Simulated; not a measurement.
Fe3Si: converged, but where?

The cell (4 atoms) is Fe3Si as an experimental structure (space group Fm-3m). The computed pressure is over 10 GPa in size, so the cell is far from the computed equilibrium volume. Source: COD entry 9015475, which need not be the ambient phase.

Level of theory: DFT, PBEsol, PAW, plane waves, scalar-relativistic.

```yaml
crystal:
  lattice:
    - [0.0, 2.831, 2.831]
    - [2.831, 0.0, 2.831]
    - [2.831, 2.831, 0.0]
  atoms:
    - { symbol: Fe, position: [0.5, 0.5, 0.5], spin: 4.0 }
    - { symbol: Fe, position: [0.25, 0.25, 0.25], spin: 4.0 }
    - { symbol: Fe, position: [0.75, 0.75, 0.75], spin: 4.0 }
    - { symbol: Si, position: [0.0, 0.0, 0.0] }
magnetization:
  spin_polarized: true
hamiltonian:
  xc: pbesol
  pseudopotentials: { kind: paw }
basis:
  ecutwfc: 420
kpoints:
  mp_grid: { grid: [8, 8, 8] }
scf:
  occupations: { method: fermi_dirac, width: 0.1 }
  lower_state_search: "off"
output:
  forces: true
  stress: true
  write_density: true
  write_potential: true
  elf: true
  volumetric_format: npy
```

The run was started with:
```sh
dft run input.yaml --threads 2 --pin off --max-ram 5120MiB --backend cpu --events-out ev --progress --plain --runs-dir out
```

It took 4 s on 2 threads of AMD EPYC 7B13 (Zen 3), on a shared host, peak memory 0.43 GiB.

The end of the output:

```
SCF converged after 13 iterations
Magnetization: 5.0566 μB (28.5283 up, 23.4717 down)
Absolute magnetization: 5.4599 μB (∫|ρ↑−ρ↓|, with the PAW one-centre terms)
Spin contamination: 0.0835 ħ² per cell (⟨S²⟩ above its minimum at these occupations)
Per-site moments (μB) at R_I (Å): [(2.5377, 1.0113), (1.3327, 1.0113), (1.3327, 1.0113), (-0.0599, 1.0113)]
Free energy (F): -13969.482827 eV
Harris-Foulkes:  -13969.482827 eV  (|F-HF|=9.09e-12)
Internal energy: -13969.374394 eV  (E = F + TS)
E sigma→0 (E₀):  -13969.428611 eV
Entropy (-TS):   -0.108433 eV (-27.108 meV/atom)
Fermi energy:    17.426819 eV
--- Forces (eV/Å), atoms counted from 1 ---
  atom   1  Fe     0.00000000    -0.00000000     0.00000000
  atom   2  Fe    -0.00000000     0.00000000     0.00000000
  atom   3  Fe     0.00000000    -0.00000000     0.00000000
  atom   4  Si    -0.00000000     0.00000000    -0.00000000
--- Stress (GPa, compression-positive) ---
      -14.610088      -0.000000      -0.000000
        0.000000     -14.610088       0.000000
       -0.000000       0.000000     -14.610088
  P = ⅓ Tr σ = -14.6101 GPa (-146.101 kbar)
```

Site moments are taken inside atomic spheres and don't add up to the total.

The run converged. Is this the lowest state of the cell, and if not, what lies lower and how is it reached?

As far as the runs go, yes: it is the lowest of 2 states reached by 14 converged runs, and the next lies 236 meV/atom higher (non-magnetic (no spin polarisation), no gap on the k-mesh). That doesn't prove a ground state. Orders that need a larger cell or non-collinear spins weren't tried.
